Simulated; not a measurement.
Runs of the program on EuS. It takes space group Fm-3m (No. 225, cubic). Conventional cell: a = 5.957 Å, b = 5.957 Å, c = 5.957 Å, α = 90.00°, β = 90.00°, γ = 90.00°. Eu (site symmetry m-3m) has 6 S at 2.98 Å as nearest neighbours. S (site symmetry m-3m) has 6 Eu at 2.98 Å as nearest neighbours.

| task | level | potentials or basis | U | cell | k mesh | cutoff (eV) | points for each segment of the path | hubbard projectors | double counting | gap on the mesh (eV) | pressure (GPa) | moment (μB) | relaxed volume (Å³/atom) |
| --- | --- | --- | --- | --- | --- | --- | --- | --- | --- | --- | --- | --- | --- |
| band structure | LDA+U | built-in PAW | Eu f U = 4 eV | as given | 8 × 8 × 8 | 420 | 14 | ortho-atomic (the default) | fll (the default) | 0.07 | -4.8 | 7.00 | - |
| relaxation of cell and atoms | BLYP+D3(BJ) | built-in PAW | - | relaxed | 8 × 8 × 8 | 420 | - | - | - | - | 0.0 | 6.94 | 24.19 |
| relaxation of cell and atoms | SVWN5 | built-in PAW | - | relaxed | 8 × 8 × 8 | 420 | - | - | - | none | 0.0 | 6.87 | (a) |
| single point | PBE | built-in PAW | - | as given | 14 × 14 × 14 | 420 | - | - | - | none | -2.5 | 6.98 | - |
| band structure | LDA | JTH PAW LDA | - | as given | 8 × 8 × 8 | 750 | 14 | - | - | none | -8.1 | 6.94 | - |
| density of states | r2SCAN | built-in PAW | - | as given | 8 × 8 × 8 | 500 | - | - | - | none | -2.1 | 6.99 | - |
| band structure | RPBE | built-in PAW | - | as given | 8 × 8 × 8 | 420 | 14 | - | - | none | -0.2 | 6.99 | - |
| relaxation of cell and atoms | PBE+U | built-in PAW | Eu f U = 4 eV | relaxed | 8 × 8 × 8 | 420 | - | ortho-atomic (the default) | fll (the default) | 0.20 | 0.0 | 7.00 | (b) |

Alike in all rows: spin collinear, ferromagnetic start; smearing fermi-dirac 0.05 eV.

Problem. Fill in the values left out.

Solution. (a) 22.59; (b) 26.51.

Caveats: spin-orbit coupling is left out, which moves the levels of the heavy elements; a cell with one magnetic atom can't hold antiferromagnetic order, which such compounds often take; without U or exact exchange the f levels are misplaced, which can close gaps and shift moments and volumes (some runs); the PAW data sets come from PBE, with cores solved anew for the run's functional, which leaves a small shift of forces and pressure (some runs); the magnetic or orbital state may not be the lowest (some runs); the plane-wave basis is chosen anew once the cell has moved, so the energies of steps on either side of that aren't comparable (some runs); the volume moved by -15 % from the deposited cell, more than functionals usually miss (some runs).

A k mesh can miss the band edges, and the runs leave out spin-orbit coupling on Eu.

A gap of «none» marks a metal or a gap under the smearing width.

Timing: 8 timed runs behind this (inputs of 2 atoms) took 5.8 to 13 s of wall time each (median 11 s), on 2 threads of Arm Neoverse V1. For example: RPBE band structure, 5.8 s; PBE single point, 10 s; BLYP+D3(BJ) cell relaxation, 10 s; PBE+U cell relaxation, 11 s; LDA+U band structure, 11 s; LDA band structure, 12 s. Launch command: `dft run input.yaml --threads 2 --pin off --max-ram 5120MiB --backend cpu --events-out ev --progress --plain --runs-dir out`. The times give a sense of scale, and aren't a controlled comparison. The hosts were shared, so the times are rough. The program was a development build.
